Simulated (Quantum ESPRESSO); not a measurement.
# K (Pm-3m) in Quantum ESPRESSO: reference runs

Reference runs on K: the cell as given and a disturbed copy.

Program: Quantum ESPRESSO 7.5. These are calculated values, not measurements. Logs are shortened: lines on timing, memory, paths and dates and some standing lists are left out, and cuts for length are marked.

## Step 1: Starting point

Symmetry: Pm-3m, No. 221, cubic system. The conventional cell has a = 4.310 Å, b = 4.310 Å, c = 4.310 Å, α = 90.00°, β = 90.00°, γ = 90.00°. K (site symmetry m-3m) is surrounded by 6 K at 4.31 Å.

This isn't the form of K at room conditions, which is bcc.

## Step 2: Single point, PBE

pw.in reads:

```
&CONTROL
  calculation = 'scf'
  prefix = 'pwscf'
  outdir = './tmp'
  pseudo_dir = './pseudo'
  tprnfor = .true.
  tstress = .true.
  disk_io = 'low'
/
&SYSTEM
  ibrav = 0
  nat = 1
  ntyp = 1
  ecutwfc = 60
  ecutrho = 480
  nbnd = 10
  occupations = 'smearing'
  smearing = 'fd'
  degauss = 0.00367493
/
&ELECTRONS
  conv_thr = 2d-10
  electron_maxstep = 120
  mixing_beta = 0.5
/
ATOMIC_SPECIES
K     39.0983 K.pbe-spn-kjpaw_psl.1.0.0.UPF
CELL_PARAMETERS angstrom
   4.3104394900    0.0000000000    0.0000000000
   0.0000000000    4.3104394900    0.0000000000
   0.0000000000    0.0000000000    4.3104394900
ATOMIC_POSITIONS crystal
K      0.0000000000    0.0000000000    0.0000000000
K_POINTS automatic
6 6 6 0 0 0
```

pp_density.in reads:

```
&INPUTPP
  prefix = 'pwscf'
  outdir = './tmp'
  filplot = 'density.dat'
  plot_num = 0
/
&PLOT
  nfile = 1
  filepp(1) = 'density.dat'
  iflag = 3
  output_format = 6
  fileout = 'density.cube'
/
```

pp_potential.in reads:

```
&INPUTPP
  prefix = 'pwscf'
  outdir = './tmp'
  filplot = 'potential.dat'
  plot_num = 11
/
&PLOT
  nfile = 1
  filepp(1) = 'potential.dat'
  iflag = 3
  output_format = 6
  fileout = 'potential.cube'
/
```

Potentials or basis: SSSP 1.3 efficiency PBE.

Run with:

```
> OMP_NUM_THREADS=1 pw.x -in pw.in > pw.out
> OMP_NUM_THREADS=1 pp.x -in pp_density.in > pp_density.out
> OMP_NUM_THREADS=1 pp.x -in pp_potential.in > pp_potential.out
```

pw.out:

```text
This program is part of the open-source Quantum ESPRESSO suite
     for quantum simulation of materials; please cite
         "P. Giannozzi et al., J. Phys.:Condens. Matter 21 395502 (2009);
         "P. Giannozzi et al., J. Phys.:Condens. Matter 29 465901 (2017);
         "P. Giannozzi et al., J. Chem. Phys. 152 154105 (2020);
     in publications or presentations arising from this work. More details at

     file K.pbe-spn-kjpaw_psl.1.0.0.UPF: wavefunction(s)  3S renormalized
     Message from routine setup:
     using ibrav=0 with symmetry is DISCOURAGED, use correct ibrav instead

     G-vector sticks info
     --------------------
     sticks:   dense  smooth     PW     G-vecs:    dense   smooth      PW
     Sum        2537    1265    373                96105    33881    5449

     Using Slab Decomposition

     bravais-lattice index     =            0
     lattice parameter (alat)  =       8.1456  a.u.
     unit-cell volume          =     540.4571 (a.u.)^3
     number of atoms/cell      =            1
     number of atomic types    =            1
     number of electrons       =         9.00
     number of Kohn-Sham states=           10
     kinetic-energy cutoff     =      60.0000  Ry
     charge density cutoff     =     480.0000  Ry
     scf convergence threshold =      2.0E-10
     mixing beta               =       0.5000
     number of iterations used =            8  plain     mixing
     Exchange-correlation= SLA  PW   PBX  PBC
                           (   1   4   3   4   0   0   0)

     celldm(1)=   8.145550  celldm(2)=   0.000000  celldm(3)=   0.000000
     celldm(4)=   0.000000  celldm(5)=   0.000000  celldm(6)=   0.000000

     crystal axes: (cart. coord. in units of alat)
               a(1) = (   1.000000   0.000000   0.000000 )
               a(2) = (   0.000000   1.000000   0.000000 )
               a(3) = (   0.000000   0.000000   1.000000 )

     reciprocal axes: (cart. coord. in units 2 pi/alat)
               b(1) = (  1.000000  0.000000  0.000000 )
               b(2) = (  0.000000  1.000000  0.000000 )
               b(3) = (  0.000000  0.000000  1.000000 )

     PseudoPot. # 1 for K  read from file:
     K.pbe-spn-kjpaw_psl.1.0.0.UPF
     Pseudo is Projector augmented-wave + core cor, Zval =  9.0
     Generated using "atomic" code by A. Dal Corso  v.5.1
     Shape of augmentation charge: PSQ
     Using radial grid of 1165 points,  6 beta functions with:
                l(1) =   0
                l(2) =   0
                l(3) =   1
                l(4) =   1
                l(5) =   2
                l(6) =   2
     Q(r) pseudized with 0 coefficients

     atomic species   valence    mass     pseudopotential
     K                 9.00    39.09830     K ( 1.00)

     48 Sym. Ops., with inversion, found

   Cartesian axes

     site n.     atom                  positions (alat units)
         1        K      tau(   1) = (   0.0000000   0.0000000   0.0000000  )

     number of k points=    20  Fermi-Dirac smearing, width (Ry)=  0.0037
                       cart. coord. in units 2pi/alat
        k(    1) = (   0.0000000   0.0000000   0.0000000), wk =   0.0092593
        k(    2) = (   0.0000000   0.0000000   0.1666667), wk =   0.0555556
        k(    3) = (   0.0000000   0.0000000   0.3333333), wk =   0.0555556
        k(    4) = (   0.0000000   0.0000000  -0.5000000), wk =   0.0277778
        k(    5) = (   0.0000000   0.1666667   0.1666667), wk =   0.1111111
        k(    6) = (   0.0000000   0.1666667   0.3333333), wk =   0.2222222
        k(    7) = (   0.0000000   0.1666667  -0.5000000), wk =   0.1111111
        k(    8) = (   0.0000000   0.3333333   0.3333333), wk =   0.1111111
        k(    9) = (   0.0000000   0.3333333  -0.5000000), wk =   0.1111111
        k(   10) = (   0.0000000  -0.5000000  -0.5000000), wk =   0.0277778
        k(   11) = (   0.1666667   0.1666667   0.1666667), wk =   0.0740741
        k(   12) = (   0.1666667   0.1666667   0.3333333), wk =   0.2222222
        k(   13) = (   0.1666667   0.1666667  -0.5000000), wk =   0.1111111
        k(   14) = (   0.1666667   0.3333333   0.3333333), wk =   0.2222222
        k(   15) = (   0.1666667   0.3333333  -0.5000000), wk =   0.2222222
        k(   16) = (   0.1666667  -0.5000000  -0.5000000), wk =   0.0555556
        k(   17) = (   0.3333333   0.3333333   0.3333333), wk =   0.0740741
        k(   18) = (   0.3333333   0.3333333  -0.5000000), wk =   0.1111111
        k(   19) = (   0.3333333  -0.5000000  -0.5000000), wk =   0.0555556
        k(   20) = (  -0.5000000  -0.5000000  -0.5000000), wk =   0.0092593

     Dense  grid:    96105 G-vectors     FFT dimensions: (  60,  60,  60)

     Smooth grid:    33881 G-vectors     FFT dimensions: (  45,  45,  45)

     Initial potential from superposition of free atoms

     starting charge       8.9812, renormalised to       9.0000
     Starting wfcs are    8 randomized atomic wfcs +    2 random wfcs

     Self-consistent Calculation

     iteration #  1     ecut=    60.00 Ry     beta= 0.50
     Davidson diagonalization with overlap
     ethr =  1.00E-02,  avg # of iterations =  8.6

     Threshold (ethr) on eigenvalues was too large:
     Diagonalizing with lowered threshold

     Davidson diagonalization with overlap
     ethr =  1.92E-05,  avg # of iterations =  7.3

     total energy              =    -113.00288817 Ry
     estimated scf accuracy    <       0.00173966 Ry

     iteration #  2     ecut=    60.00 Ry     beta= 0.50
     Davidson diagonalization with overlap
     ethr =  1.93E-05,  avg # of iterations =  1.6

     total energy              =    -113.00298692 Ry
     estimated scf accuracy    <       0.00027111 Ry

     iteration #  3     ecut=    60.00 Ry     beta= 0.50
     Davidson diagonalization with overlap
     ethr =  3.01E-06,  avg # of iterations =  4.0

     total energy              =    -113.00299607 Ry
     estimated scf accuracy    <       0.00002325 Ry

     iteration #  4     ecut=    60.00 Ry     beta= 0.50
     Davidson diagonalization with overlap
     ethr =  2.58E-07,  avg # of iterations =  1.1

     total energy              =    -113.00299709 Ry
     estimated scf accuracy    <       0.00000015 Ry

     iteration #  5     ecut=    60.00 Ry     beta= 0.50
     Davidson diagonalization with overlap
     ethr =  1.68E-09,  avg # of iterations =  2.5

     total energy              =    -113.00299711 Ry
     estimated scf accuracy    <       0.00000007 Ry

     iteration #  6     ecut=    60.00 Ry     beta= 0.50
     Davidson diagonalization with overlap
     ethr =  7.55E-10,  avg # of iterations =  1.1

     total energy              =    -113.00299711 Ry
     estimated scf accuracy    <       0.00000001 Ry

     iteration #  7     ecut=    60.00 Ry     beta= 0.50
     Davidson diagonalization with overlap
     ethr =  1.18E-10,  avg # of iterations =  2.0

     total energy              =    -113.00299711 Ry
     estimated scf accuracy    <          1.0E-09 Ry

     iteration #  8     ecut=    60.00 Ry     beta= 0.50
     Davidson diagonalization with overlap
     ethr =  1.12E-11,  avg # of iterations =  1.3

     total energy              =    -113.00299711 Ry
     estimated scf accuracy    <          1.9E-09 Ry

     iteration #  9     ecut=    60.00 Ry     beta= 0.50
     Davidson diagonalization with overlap
     ethr =  1.12E-11,  avg # of iterations =  2.0

     End of self-consistent calculation

          k = 0.0000 0.0000 0.0000 (  4169 PWs)   bands (ev):

   -30.8512 -14.2947 -14.2947 -14.2947  -0.5566   4.3804   4.3804   7.7969
     7.7972   7.7972

          k = 0.0000 0.0000 0.1667 (  4232 PWs)   bands (ev):

   -30.8502 -14.3157 -14.2930 -14.2930  -0.3020   4.0620   4.5048   6.8620
     6.8620   7.1630

          k = 0.0000 0.0000 0.3333 (  4228 PWs)   bands (ev):

   -30.8482 -14.3573 -14.2894 -14.2894   0.4280   2.9247   4.7988   6.3117
     6.3118   7.4302

          k = 0.0000 0.0000-0.5000 (  4220 PWs)   bands (ev):

   -30.8471 -14.3779 -14.2877 -14.2877   1.4436   1.6731   4.9794   6.1160
     6.1160   7.7022

          k = 0.0000 0.1667 0.1667 (  4230 PWs)   bands (ev):

   -30.8492 -14.3145 -14.3130 -14.2912  -0.0514   4.1396   4.3202   6.0592
     6.7716   7.2665

          k = 0.0000 0.1667 0.3333 (  4246 PWs)   bands (ev):

   -30.8471 -14.3549 -14.3098 -14.2877   0.6670   3.1097   4.6271   5.7206
     6.3898   7.2387

          k = 0.0000 0.1667-0.5000 (  4242 PWs)   bands (ev):

   -30.8461 -14.3753 -14.3078 -14.2860   1.7218   1.8195   4.9908   5.4323
     6.2095   7.2881

          k = 0.0000 0.3333 0.3333 (  4244 PWs)   bands (ev):

   -30.8451 -14.3509 -14.3494 -14.2843   1.3411   3.4898   3.7779   5.2279
     6.5084   6.7593

          k = 0.0000 0.3333-0.5000 (  4260 PWs)   bands (ev):

   -30.8441 -14.3701 -14.3478 -14.2826   2.2351   2.4966   4.3077   4.6247
     6.4189   6.7455

          k = 0.0000-0.5000-0.5000 (  4260 PWs)   bands (ev):

   -30.8431 -14.3675 -14.3675 -14.2809   2.6400   3.5549   3.6324   3.6324
     6.5381   8.2024

          k = 0.1667 0.1667 0.1667 (  4235 PWs)   bands (ev):

   -30.8482 -14.3132 -14.3111 -14.3111   0.1950   4.2656   4.2656   5.6151
     6.5957   6.5958

          k = 0.1667 0.1667 0.3333 (  4251 PWs)   bands (ev):

   -30.8461 -14.3526 -14.3086 -14.3072   0.9001   3.2955   4.6186   5.6761
     5.8070   6.6854

          k = 0.1667 0.1667-0.5000 (  4248 PWs)   bands (ev):

   -30.8451 -14.3728 -14.3066 -14.3053   1.9697   1.9928   5.0844   5.2090
     5.9870   6.6759

          k = 0.1667 0.3333 0.3333 (  4246 PWs)   bands (ev):

   -30.8441 -14.3486 -14.3472 -14.3041   1.5564   3.7342   3.8529   5.3719
     5.7178   6.3434

          k = 0.1667 0.3333-0.5000 (  4256 PWs)   bands (ev):

   -30.8431 -14.3677 -14.3456 -14.3022   2.3972   2.7380   4.3215   4.8253
     6.1357   6.2091

          k = 0.1667-0.5000-0.5000 (  4252 PWs)   bands (ev):

   -30.8421 -14.3651 -14.3651 -14.3003   2.8300   3.6677   3.6677   3.9184
     6.3173   6.3173

          k = 0.3333 0.3333 0.3333 (  4254 PWs)   bands (ev):

   -30.8421 -14.3447 -14.3427 -14.3427   2.1533   4.0386   4.0386   4.8872
     5.7273   5.7273

          k = 0.3333 0.3333-0.5000 (  4258 PWs)   bands (ev):

   -30.8411 -14.3628 -14.3417 -14.3405   2.8518   3.3193   4.1650   5.3534
     5.4400   5.8103

          k = 0.3333-0.5000-0.5000 (  4232 PWs)   bands (ev):

   -30.8401 -14.3603 -14.3603 -14.3389   3.3488   3.7436   3.7436   4.9009
     5.9291   5.9291

          k =-0.5000-0.5000-0.5000 (  4272 PWs)   bands (ev):

   -30.8392 -14.3580 -14.3580 -14.3580   3.7851   3.7851   3.7851   5.7347
     5.7535   5.7535

     the Fermi energy is     1.5542 ev

!    total energy              =    -113.00299712 Ry
     total all-electron energy =     -1204.241709 Ry
     estimated scf accuracy    <          1.4E-11 Ry
     smearing contrib. (-TS)   =      -0.00073294 Ry
     internal energy E=F+TS    =    -113.00226418 Ry

     The total energy is F=E-TS. E is the sum of the following terms:
     one-electron contribution =     -38.33053337 Ry
     hartree contribution      =      20.11981740 Ry
     xc contribution           =     -11.15772374 Ry
     ewald contribution        =     -28.21431243 Ry
     one-center paw contrib.   =     -55.41951203 Ry

     convergence has been achieved in   9 iterations

     Forces acting on atoms (cartesian axes, Ry/au):

     atom    1 type  1   force =     0.00000000    0.00000000    0.00000000

     Total force =     0.000000     Total SCF correction =     0.000000

     Computing stress (Cartesian axis) and pressure

          total   stress  (Ry/bohr**3)                   (kbar)     P=       -0.40
  -0.00000269   0.00000000   0.00000000           -0.40        0.00        0.00
   0.00000000  -0.00000269   0.00000000            0.00       -0.40        0.00
   0.00000000   0.00000000  -0.00000269            0.00        0.00       -0.40

=------------------------------------------------------------------------------=
   JOB DONE.
=------------------------------------------------------------------------------=
```

Wall time 23 s (1 thread of Arm Neoverse V2, shared host); peak memory 0.37 GiB.

Results:

```yaml
Free_energy: -1537.4841 eV
Pressure: 0.0 GPa
Band_gap_on_the_k_mesh: none (metal or under the smearing width)
```

## Step 3: Single point, PBE (cell strained at random at fixed volume)

Changes to pw.in since step 2:

```diff
@@ -7,3 +7,3 @@
   tstress = .true.
-  disk_io = 'low'
+  disk_io = 'nowf'
 /
@@ -28,7 +28,7 @@
 CELL_PARAMETERS angstrom
-   4.3104394900    0.0000000000    0.0000000000
-   0.0000000000    4.3104394900    0.0000000000
-   0.0000000000    0.0000000000    4.3104394900
+   4.2842340000    0.0662860000   -0.0631490000
+   0.0662860000    4.3104980000   -0.0386330000
+  -0.0631490000   -0.0386330000    4.3390380000
 ATOMIC_POSITIONS crystal
-K      0.0000000000    0.0000000000    0.0000000000
+K     -0.0048490000    0.0001300000    0.0026810000
 K_POINTS automatic
```

Potentials or basis: SSSP 1.3 efficiency PBE.

Run with:

```
> OMP_NUM_THREADS=1 pw.x -in pw.in > pw.out
```

pw.out:

```text
This program is part of the open-source Quantum ESPRESSO suite
     for quantum simulation of materials; please cite
         "P. Giannozzi et al., J. Phys.:Condens. Matter 21 395502 (2009);
         "P. Giannozzi et al., J. Phys.:Condens. Matter 29 465901 (2017);
         "P. Giannozzi et al., J. Chem. Phys. 152 154105 (2020);
     in publications or presentations arising from this work. More details at

     file K.pbe-spn-kjpaw_psl.1.0.0.UPF: wavefunction(s)  3S renormalized

     G-vector sticks info
     --------------------
     sticks:   dense  smooth     PW     G-vecs:    dense   smooth      PW
     Sum        2523    1255    367                96019    33929    5437

     Using Slab Decomposition

     bravais-lattice index     =            0
     lattice parameter (alat)  =       8.0979  a.u.
     unit-cell volume          =     540.4571 (a.u.)^3
     number of atoms/cell      =            1
[... 76 lines left out ...]

     iteration #  2     ecut=    60.00 Ry     beta= 0.50
     Davidson diagonalization with overlap
     ethr =  1.93E-05,  avg # of iterations =  1.8
[... 46 lines left out ...]
     iteration #  9     ecut=    60.00 Ry     beta= 0.50
     Davidson diagonalization with overlap
     ethr =  5.90E-12,  avg # of iterations =  2.0

     End of self-consistent calculation

     Number of k-points >= 100: set verbosity='high' to print the bands.

     the Fermi energy is     1.5569 ev

!    total energy              =    -113.00309136 Ry
     total all-electron energy =     -1204.241803 Ry
     estimated scf accuracy    <          6.4E-12 Ry
     smearing contrib. (-TS)   =      -0.00066223 Ry
     internal energy E=F+TS    =    -113.00242913 Ry

     The total energy is F=E-TS. E is the sum of the following terms:
     one-electron contribution =     -38.32673380 Ry
     hartree contribution      =      20.11811767 Ry
     xc contribution           =     -11.15771294 Ry
     ewald contribution        =     -28.21658546 Ry
     one-center paw contrib.   =     -55.41951460 Ry

     convergence has been achieved in   9 iterations

     Forces acting on atoms (cartesian axes, Ry/au):

     atom    1 type  1   force =     0.00000000    0.00000000    0.00000000

     Total force =     0.000000     Total SCF correction =     0.000002

     Computing stress (Cartesian axis) and pressure

          total   stress  (Ry/bohr**3)                   (kbar)     P=       -0.42
   0.00000093   0.00000544  -0.00000511            0.14        0.80       -0.75
   0.00000544  -0.00000279  -0.00000291            0.80       -0.41       -0.43
  -0.00000511  -0.00000291  -0.00000664           -0.75       -0.43       -0.98

=------------------------------------------------------------------------------=
   JOB DONE.
=------------------------------------------------------------------------------=
```

Run time: 67 s. Hardware: 1 thread of Arm Neoverse V2, shared host; peak memory 0.43 GiB.

What came out:

```
Free energy            : -1537.4854 eV
Pressure               : 0.0 GPa
Band gap on the k mesh : none (metal or under the smearing width)
```
